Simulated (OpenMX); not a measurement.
**BaO2 in OpenMX: the effect of dispersion**

Crystal: BaO2.

```
CELL_PARAMETERS angstrom
-1.90080 1.90080 3.38930
1.90080 -1.90080 3.38930
1.90080 1.90080 -3.38930
ATOMIC_POSITIONS crystal
Ba 0.00000 0.00000 0.00000
O 0.60930 0.60930 0.00000
O 0.39070 0.39070 0.00000
```

Alike in all runs:

| Quantity | Value |
| --- | --- |
| Program | OpenMX 3.8.5 |
| Task | single point |
| Functional | PBE |
| Potentials or basis | OpenMX 2013 PBE set, Ba10.0-s3p2d2, O6.0-s2p2d1, grid cutoff 400 Ry |
| k mesh | 7 × 7 × 7 |
| Occupations | fermi-dirac, width 0.05 eV |
| Spin | no spin polarisation |

| dispersion | pressure (GPa) |
| --- | --- |
| none | ? |
| D3 | 4.6 |
| D3(BJ) | 4.3 |
| D4 | 4.4 |

Q: What does the run with dispersion none give?

A: Pressure 6.1 GPa.

Caveats: the basis of atomic orbitals isn't converged, which shifts pressures, moduli and gaps.

Time and hardware: 4 timed runs behind this (inputs of 3 atoms) took 2.2 min of wall time each, on one thread of Arm Neoverse V2. Of these: PBE+D3 single point, 2.2 min; PBE+D4 single point, 2.2 min. Each time covers all that its run computed. The hosts were shared with other jobs.
